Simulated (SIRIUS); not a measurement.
CdPbS2:

```
CELL_PARAMETERS angstrom
2.03929 1.17738 6.62259
-2.03929 1.17738 6.62259
0.00000 -2.35477 6.62259
ATOMIC_POSITIONS crystal
Pb 0.50000 0.50000 0.50000
Cd 0.00000 0.00000 0.00000
S 0.25872 0.25872 0.25872
S 0.74128 0.74128 0.74128
```

The cell comes from a database or a generator and needn't be the stable form of this composition.

Base run:

* Program: SIRIUS 7.12.0
* Functional: LDA
* Potentials or basis: all-electron FP-LAPW
* Cutoff: 158 eV
* Basis: apw+lo standard
* k mesh: 8 × 8 × 8
* Occupations: fermi-dirac, width 0.05 eV
* Spin: no spin polarisation

Its results: band gap on the k mesh 0.80 eV, indirect (least direct gap 0.96 eV); largest force 0.071 eV/Å.

Problem. The run is repeated on the same cell with these changes: functional from LDA to PBEsol. What comes out?

Solution. Band gap on the k mesh 0.88 eV, indirect (least direct gap 1.01 eV); largest force 0.041 eV/Å.

Caveats: spin-orbit coupling is left out, which as a rule narrows the gap of such compounds by several tenths of an eV.

A k mesh can miss the band edges.

Wall-clock times with 4 atoms in the input: LDA band structure, 8 min; PBEsol band structure, 8.6 min. They ran on one thread of Arm Neoverse V1. Each time covers all that its run computed. The hosts were shared with other jobs.
